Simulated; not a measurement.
NaMgF3: the effect of target pressure

Crystal: NaMgF3.

```
Mg Na F
1.0
     3.95084    0.00000    0.00000
     0.00000    3.95084    0.00000
     0.00000    0.00000    3.95084
Mg Na F
1 1 3
Direct
  0.50000 0.50000 0.50000
  0.00000 0.00000 0.00000
  0.00000 0.50000 0.50000
  0.50000 0.00000 0.50000
  0.50000 0.50000 0.00000
```

The cell comes from a database or a generator and needn't be the stable form of this composition.

Alike in all runs:

```yaml
Program: an electronic-structure code
Task: relaxation of cell and atoms
Functional: PBEsol
Potentials_or_basis: built-in PAW
Cutoff: "420 eV (not typed: the program's choice for these potentials)"
k_mesh: 7 × 7 × 7
Occupations: fermi-dirac, width 0.05 eV
Spin: no spin polarisation
```

Each run relaxes the cell or the atoms first.

| target pressure | relaxed volume (Å³/atom) | gap on the mesh (eV) |
| --- | --- | --- |
| 0 GPa | 11.93 | 6.03 |
| 2 GPa | ? | ? |
| 5 GPa | 11.24 | 6.31 |
| 10 GPa | 10.72 | 6.55 |
| 20 GPa | 9.94 | 6.94 |
| 30 GPa | 9.38 | 7.27 |

Question: What does the run with target pressure 2 GPa give?

Answer: Relaxed volume 11.63 Å³/atom; gap on the mesh 6.15 eV.

Worked out: In Murnaghan's law V^(-B') rises as a straight line in P. The other rows fit best with B' = 3.9, V0 = 11.93 Å³/atom and B0 = 75 GPa, which gives 11.63 Å³/atom at 2 GPa, against the run's 11.63. A parabola through the other rows of the gap on the mesh, of slope 0.0534 eV per GPa there, gives 6.15 eV, against the run's 6.15.

Caveats: odd divisions of the mesh miss points on the zone boundary, where band edges often lie, so the gap on the mesh can be too wide; the plane-wave basis is chosen anew once the cell has moved, so the energies of steps on either side of that aren't comparable; the PAW data sets come from PBE, with cores solved anew for the run's functional, which leaves a small shift of forces and pressure; the volume moved by over 15 % (some runs).

A k mesh can miss the band edges.

Timing: 6 timed runs behind this (PBEsol cell relaxation; inputs of 5 atoms) took 6.9 to 9.4 s of wall time each (median 8.5 s), on 2 threads of Intel Xeon Platinum 8375C (Ice Lake). Launch command: `dft run input.yaml --threads 2 --pin off --max-ram 5632MiB --backend cpu --events-out ev --progress --plain --runs-dir out`. The hosts were shared, so the times are rough. The program was a development build.
